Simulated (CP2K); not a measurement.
NbRu under changes of volume

One of the cells (16.139 Å³/atom); the others are scaled copies at fixed shape and fractional positions:

```
Ru Nb
1.0
     3.18400    0.00000    0.00000
     0.00000    3.18400    0.00000
     0.00000    0.00000    3.18400
Ru Nb
1 1
Direct
  0.50000 0.50000 0.50000
  0.00000 0.00000 0.00000
```

```yaml
Program: CP2K 2026.2
Functional: LDA
Potentials_or_basis: GTH_POTENTIALS Ru GTH-PADE-q16, Nb GTH-PADE-q13; TZVP-MOLOPT-PBE-GTH basis
Density_cutoff: 6123 eV
k_mesh: 8 × 8 × 8
Occupations: fermi-dirac, width 0.0259 eV
Spin: no spin polarisation
```

| volume (Å³/atom) | energy over the lowest point (meV/atom) | pressure (GPa) |
| --- | --- | --- |
| 15.171 | 0.00 | 2.2 |
| 15.494 | 1.72 | -3.6 |
| 15.817 | 14.42 | -8.8 |
| 16.139 | 36.93 | -13.4 |
| 16.462 | 68.27 | -17.6 |
| 16.785 | 107.52 | -21.3 |
| 17.108 | ? | ? |

**Question.** What does the run at 17.108 Å³/atom give?

**Answer.** Energy over the lowest point 153.84 meV/atom; pressure -24.6 GPa.

Worked out: A Birch-Murnaghan fit of order 3 (a polynomial in V^(-2/3)) to the other rows has its minimum at 15.28 Å³/atom with B0 = V·E''(V) = 278 GPa and B' = 4.3. It gives 153.82 meV/atom at 17.108 Å³/atom, against the run's 153.84, and -dE/dV = -24.6 GPa, against -24.6.

Energies are extrapolated to zero smearing.

Caveats: the basis of atomic orbitals isn't converged, which shifts pressures, moduli and gaps.

Cost: 7 timed runs behind this (LDA single point; inputs of 2 atoms) took 46 to 80 s of wall time each (median 51 s), on one thread of Intel Xeon 6975P-C (Granite Rapids). Launch command: `OMP_NUM_THREADS=1 cp2k.psmp -i nbru_eos.inp -o nbru_eos.out`. The hosts were shared, so the times are rough.
